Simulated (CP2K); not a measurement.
# TaRu (P4/mmm) in CP2K: relaxation of cell and atoms with PBEsol

Aim: the relaxation of cell and atoms of TaRu with PBEsol.

Program: CP2K 2026.2. These are calculated values, not measurements. Logs are shortened: lines on timing, memory, paths and dates and some standing lists are left out, and cuts for length are marked.

## Step 1: Starting point

The structure is tetragonal, space group P4/mmm (No. 123). Conventional cell: a = 3.053 Å, b = 3.053 Å, c = 3.389 Å, α = 90.00°, β = 90.00°, γ = 90.00°. Ta (site symmetry 4/mmm) has 8 Ru at 2.74 Å and 4 Ta at 3.05 Å as nearest neighbours. Ru (site symmetry 4/mmm) is surrounded by 8 Ta at 2.74 Å and 4 Ru at 3.05 Å.

## Step 2: Relaxation of cell and atoms, PBEsol

taru_vcrelax.inp reads:

```
&GLOBAL
  PROJECT taru_vcrelax
  RUN_TYPE CELL_OPT
  PRINT_LEVEL LOW
&END GLOBAL
&FORCE_EVAL
  METHOD QS
  STRESS_TENSOR ANALYTICAL
  &DFT
    BASIS_SET_FILE_NAME BASIS_MOLOPT_UZH
    POTENTIAL_FILE_NAME POTENTIAL_UZH
    &MGRID
      CUTOFF 450
      REL_CUTOFF 60
      NGRIDS 4
    &END MGRID
    &QS
      METHOD GPW
      EPS_DEFAULT 1.0E-9
      EXTRAPOLATION USE_PREV_P
    &END QS
    &KPOINTS
      SCHEME MONKHORST-PACK 7 7 6
      GAMMA_CENTERED T
    &END KPOINTS
    &SCF
      SCF_GUESS ATOMIC
      EPS_SCF 1.0E-6
      MAX_SCF 100
      ADDED_MOS 16
      CHOLESKY OFF
      EPS_EIGVAL 1.0E-7
      &DIAGONALIZATION ON
        ALGORITHM STANDARD
      &END DIAGONALIZATION
      &MIXING ON
        METHOD BROYDEN_MIXING
        ALPHA 0.4
        BETA 1.5
        NBUFFER 8
      &END MIXING
      &SMEAR ON
        METHOD FERMI_DIRAC
        ELECTRONIC_TEMPERATURE [K] 300.557
      &END SMEAR
    &END SCF
    &XC
      &XC_FUNCTIONAL
        &GGA_X_PBE_SOL
        &END GGA_X_PBE_SOL
        &GGA_C_PBE_SOL
        &END GGA_C_PBE_SOL
      &END XC_FUNCTIONAL
    &END XC
    &PRINT
      &KPOINTS ON
      &END KPOINTS
      &MULLIKEN ON
        &EACH
          CELL_OPT 0
        &END EACH
        ADD_LAST NUMERIC
      &END MULLIKEN
      &MO ON
        ENERGIES T
        OCCUPATION_NUMBERS T
        &EACH
          QS_SCF 0
          CELL_OPT 0
        &END EACH
        ADD_LAST NUMERIC
      &END MO
      &LOWDIN ON
        &EACH
          CELL_OPT 0
        &END EACH
        ADD_LAST NUMERIC
      &END LOWDIN
      &HIRSHFELD ON
        SHAPE_FUNCTION DENSITY
        &EACH
          CELL_OPT 0
        &END EACH
        ADD_LAST NUMERIC
      &END HIRSHFELD
    &END PRINT
  &END DFT
  &SUBSYS
    &CELL
      ABC 3.0530000000 3.0530000000 3.3890000000
      ALPHA_BETA_GAMMA 90.0000000000 90.0000000000 90.0000000000
      PERIODIC XYZ
    &END CELL
    &COORD
      SCALED
      Ta  0.5000000000 0.5000000000 0.5000000000
      Ru  0.0000000000 0.0000000000 0.0000000000
    &END COORD
    &KIND Ta
      BASIS_SET TZVP-MOLOPT-PBE-GTH-q13
      POTENTIAL GTH-PBE-q13
    &END KIND
    &KIND Ru
      BASIS_SET TZVP-MOLOPT-PBE-GTH-q16
      POTENTIAL GTH-PBE-q16
    &END KIND
    &PRINT
      &ATOMIC_COORDINATES ON
      &END ATOMIC_COORDINATES
      &CELL ON
      &END CELL
    &END PRINT
  &END SUBSYS
  &PRINT
    &FORCES ON
    &END FORCES
    &STRESS_TENSOR ON
    &END STRESS_TENSOR
  &END PRINT
&END FORCE_EVAL
&MOTION
  &CELL_OPT
    OPTIMIZER BFGS
    MAX_ITER 40
    MAX_FORCE [eV*angstrom^-1] 0.02
    RMS_FORCE [eV*angstrom^-1] 0.02
    MAX_DR 1.0E-2
    RMS_DR 1.0E-2
    EXTERNAL_PRESSURE [bar] 0.0
    PRESSURE_TOLERANCE [bar] 300
    KEEP_SPACE_GROUP T
  &END CELL_OPT
  &PRINT
    &TRAJECTORY ON
    &END TRAJECTORY
    &CELL ON
    &END CELL
    &FORCES ON
    &END FORCES
    &STRESS ON
    &END STRESS
    &RESTART OFF
    &END RESTART
    &RESTART_HISTORY OFF
    &END RESTART_HISTORY
  &END PRINT
&END MOTION
```

Potentials or basis: POTENTIAL_UZH Ta GTH-PBE-q13, Ru GTH-PBE-q16; TZVP-MOLOPT-PBE-GTH basis.

Run with:

```bash
$ OMP_NUM_THREADS=1 cp2k.psmp -i taru_vcrelax.inp -o taru_vcrelax.out
```

taru_vcrelax.out:

```text

 CP2K| version string:                                       CP2K version 2026.2
 CP2K| Input file name                                          taru_vcrelax.inp

 GLOBAL| Force Environment number                                              1
 GLOBAL| Basis set file name                                    BASIS_MOLOPT_UZH
 GLOBAL| Potential file name                                       POTENTIAL_UZH
 GLOBAL| MM Potential file name                                     MM_POTENTIAL
 GLOBAL| Coordinate file name                                      __STD_INPUT__
 GLOBAL| Method name                                                        CP2K
 GLOBAL| Project name                                               taru_vcrelax
 GLOBAL| Run type                                                       CELL_OPT
 GLOBAL| FFT library                                                       FFTW3
 GLOBAL| Diagonalization library                                       ScaLAPACK
[... 7 lines left out ...]
 GLOBAL| CPU model name                                                  UNKNOWN

 CELL| Volume [angstrom^3]:                                            31.588222
 CELL| Vector a [angstrom]:       3.053     0.000     0.000   |a| =     3.053000
 CELL| Vector b [angstrom]:       0.000     3.053     0.000   |b| =     3.053000
 CELL| Vector c [angstrom]:       0.000     0.000     3.389   |c| =     3.389000
 CELL| Angle (b,c), alpha [degree]:                                    90.000000
 CELL| Angle (a,c), beta  [degree]:                                    90.000000
 CELL| Angle (a,b), gamma [degree]:                                    90.000000
 CELL| Numerically orthorhombic:                                             YES
 CELL| Periodicity                                                           XYZ

 CELL_REF| Volume [angstrom^3]:                                        31.588222
 CELL_REF| Vector a [angstrom     3.053     0.000     0.000   |a| =     3.053000
 CELL_REF| Vector b [angstrom     0.000     3.053     0.000   |b| =     3.053000
 CELL_REF| Vector c [angstrom     0.000     0.000     3.389   |c| =     3.389000
 CELL_REF| Angle (b,c), alpha [degree]:                                90.000000
 CELL_REF| Angle (a,c), beta  [degree]:                                90.000000
 CELL_REF| Angle (a,b), gamma [degree]:                                90.000000
 CELL_REF| Numerically orthorhombic:                                         YES
 CELL_REF| Periodicity                                                       XYZ

[... 9 lines left out ...]

  Total number of            - Atomic kinds:                                   2
                             - Atoms:                                          2
                             - Shell sets:                                     2
                             - Shells:                                        22
                             - Primitive Cartesian functions:                 13
                             - Cartesian basis functions:                     82
                             - Spherical basis functions:                     70

  Maximum angular momentum of- Orbital basis functions:                        3
                             - Local part of the GTH pseudopotential:          2
                             - Non-local part of the GTH pseudopotential:      4

 MODULE QUICKSTEP: ATOMIC COORDINATES IN ANGSTROM

   Atom Kind Element         X             Y             Z       Z(eff)     Mass
      1    1 Ta   73      1.526500      1.526500      1.694500  13.0000 180.9479
      2    2 Ru   44      0.000000      0.000000      0.000000  16.0000 101.0700

 SCF PARAMETERS         Density guess:                                    ATOMIC
[... 9 lines left out ...]
                        --------------------------------------------------------
                        level_shift [a.u.]:                             0.000000
                        added MOs                                        16    0
                        --------------------------------------------------------
                        Mixing method:                            BROYDEN_MIXING
                                                charge density mixing in g-space
                        --------------------------------------------------------
                        Smear method:                                FERMI_DIRAC
                        Electronic temperature [K]:                        300.6
                        Electronic temperature [a.u.]:                  9.52E-04
                        Accuracy threshold:                             1.00E-10
                        --------------------------------------------------------
                        No outer SCF

 *******************************************************************************
                                    Kpoints
 *******************************************************************************
 BRILLOUIN| K-point scheme                                        Monkhorst-Pack
 BRILLOUIN| K-Point grid                                             7    7    6
[... 430 lines left out ...]
 OPT| Convergence limit for RMS gradient                            0.0003889381
 OPT| RMS gradient is converged                                               NO
 OPT|
 OPT| Pressure deviation [bar]                                   2435.3903979625
 OPT| Pressure tolerance [bar]                                    300.0000000000
 OPT| Pressure is converged                                                   NO
 OPT| **************************************************************************
[... 502 lines left out ...]
 OPT| Scaling factor                                                0.0000000000
 OPT| Step size                                                     0.0131819267
 OPT| Trust radius                                                  0.4724315332
 OPT| Decrease in energy                                                     YES
 OPT|
 OPT| Maximum step size                                             0.0131819267
 OPT| Convergence limit for maximum step size                       0.0100000000
 OPT| Maximum step size is converged                                          NO
 OPT|
 OPT| RMS step size                                                 0.0039292155
 OPT| Convergence limit for RMS step size                           0.0100000000
 OPT| RMS step size is converged                                             YES
 OPT|
 OPT| Maximum gradient                                              0.0001577945
 OPT| Convergence limit for maximum gradient                        0.0003889381
 OPT| Maximum gradient is converged                                          YES
 OPT|
 OPT| RMS gradient                                                  0.0000737989
 OPT| Convergence limit for RMS gradient                            0.0003889381
 OPT| RMS gradient is converged                                              YES
 OPT|
 OPT| Pressure deviation [bar]                                  -1235.2970440792
 OPT| Pressure tolerance [bar]                                    300.0000000000
 OPT| Pressure is converged                                                   NO
 OPT| **************************************************************************
[... 101 lines left out ...]
 OPT| Scaling factor                                                0.0000000000
 OPT| Step size                                                     0.0020737256
 OPT| Trust radius                                                  0.4724315332
 OPT| Decrease in energy                                                     YES
 OPT|
 OPT| Maximum step size                                             0.0020737256
 OPT| Convergence limit for maximum step size                       0.0100000000
 OPT| Maximum step size is converged                                         YES
 OPT|
 OPT| RMS step size                                                 0.0006042530
 OPT| Convergence limit for RMS step size                           0.0100000000
 OPT| RMS step size is converged                                             YES
 OPT|
 OPT| Maximum gradient                                              0.0000263111
 OPT| Convergence limit for maximum gradient                        0.0003889381
 OPT| Maximum gradient is converged                                          YES
 OPT|
 OPT| RMS gradient                                                  0.0000111365
 OPT| Convergence limit for RMS gradient                            0.0003889381
 OPT| RMS gradient is converged                                              YES
 OPT|
 OPT| Pressure deviation [bar]                                   -172.3212689017
 OPT| Pressure tolerance [bar]                                    300.0000000000
 OPT| Pressure is converged                                                  YES
 OPT| **************************************************************************

 *******************************************************************************
 ***                    GEOMETRY OPTIMIZATION COMPLETED                      ***
 *******************************************************************************

 write_final_structure: Optimization converged, writing XYZ file gladly:
  taru_vcrelax-FINAL-1_7.xyz

 write_final_structure: Optimization converged, writing CIF file gladly:
  taru_vcrelax-FINAL-1_7.cif

 write_final_structure: Done!

                    Reevaluating energy at the minimum

 CELL| Volume [angstrom^3]:                                            30.960248
 CELL| Vector a [angstrom]:       3.046     0.000     0.000   |a| =     3.045948
 CELL| Vector b [angstrom]:       0.000     3.046     0.000   |b| =     3.045948
 CELL| Vector c [angstrom]:       0.000     0.000     3.337   |c| =     3.337024
 CELL| Angle (b,c), alpha [degree]:                                    90.000000
 CELL| Angle (a,c), beta  [degree]:                                    90.000000
 CELL| Angle (a,b), gamma [degree]:                                    90.000000
 CELL| Numerically orthorhombic:                                             YES
 CELL| Periodicity                                                           XYZ
[... 547 lines left out ...]
 MO|     30               1.570945              42.747594               0.000000
 MO|     31               1.635360              44.500403               0.000000
 MO| Sum:                                                              30.000939
 MO| E(Fermi):            0.612424 a.u.         16.664904 eV

 [... the levels of further k-points ...]

 !-----------------------------------------------------------------------------!
                     Mulliken Population Analysis

 #  Atom  Element  Kind  Atomic population                           Net charge
       1     Ta       1         12.678354                              0.321646
       2     Ru       2         16.321646                             -0.321646
 # Total charge                             29.000000                 -0.000000

 !-----------------------------------------------------------------------------!

 !-----------------------------------------------------------------------------!
                           Hirshfeld Charges

  #Atom  Element  Kind  Ref Charge     Population                    Net charge
      1       Ta     1      13.000         13.006                        -0.006
      2       Ru     2      16.000         15.994                         0.006

  Total Charge                                                            0.000
 !-----------------------------------------------------------------------------!

 LOWDIN POPULATION ANALYSIS

 #  Atom  Element  Kind  Atomic population                           Net charge
       1     Ta       1         12.479424                              0.520576
       2     Ru       2         16.520576                             -0.520576
 # Total charge                             29.000000                 -0.000000

 ENERGY| Total FORCE_EVAL ( QS ) energy [hartree]           -152.232535670206602
```

It took 8.7 min on 1 thread of Arm Neoverse V1, shared host; peak memory 0.41 GiB.

Results:

* Free energy: -4142.4580 eV
* Relaxed volume: 15.48 Å³/atom
* Relaxed cell: a = 3.046 Å, b = 3.046 Å, c = 3.337 Å, α = 90.00°, β = 90.00°, γ = 90.00°
* Space group after relaxing (to 0.05 Å): P4/mmm (No. 123)
* Energy gained by relaxing: 6.0 meV/atom
* Ionic steps: 9
* Pressure after relaxing: 0.0 GPa
* Band gap on the k mesh: none (metal or under the smearing width)
* Mulliken charges: Ta +0.32; Ru -0.32 e
* Hirshfeld charges: Ta -0.01; Ru +0.01 e

Step by step:
```
step  energy change (eV)  largest force (eV/Å)  volume (Å³)
   1              0.0000                0.0000        31.59
   2             -0.0030                0.0000        31.49
   3             -0.0105                0.0000        30.95
   4             -0.0106                0.0000        30.96
   5             -0.0114                0.0000        31.02
   6             -0.0118                0.0000        31.01
   7             -0.0119                0.0000        30.97
   8             -0.0119                0.0000        30.96
   9             -0.0119                0.0000        30.96
```

Final structure:
```
Ta Ru
1.0
     3.04595    0.00000    0.00000
     0.00000    3.04595    0.00000
     0.00000    0.00000    3.33702
Ta Ru
1 1
Direct
  0.50000 0.50000 0.50000
  0.00000 0.00000 0.00000
```

Caveat: Mulliken charges move with the basis; the potentials were made for another functional, which shifts forces and pressure; the basis of atomic orbitals isn't converged, which shifts pressures, moduli and gaps. Spin-orbit coupling is left out, which matters for the levels of Ta.
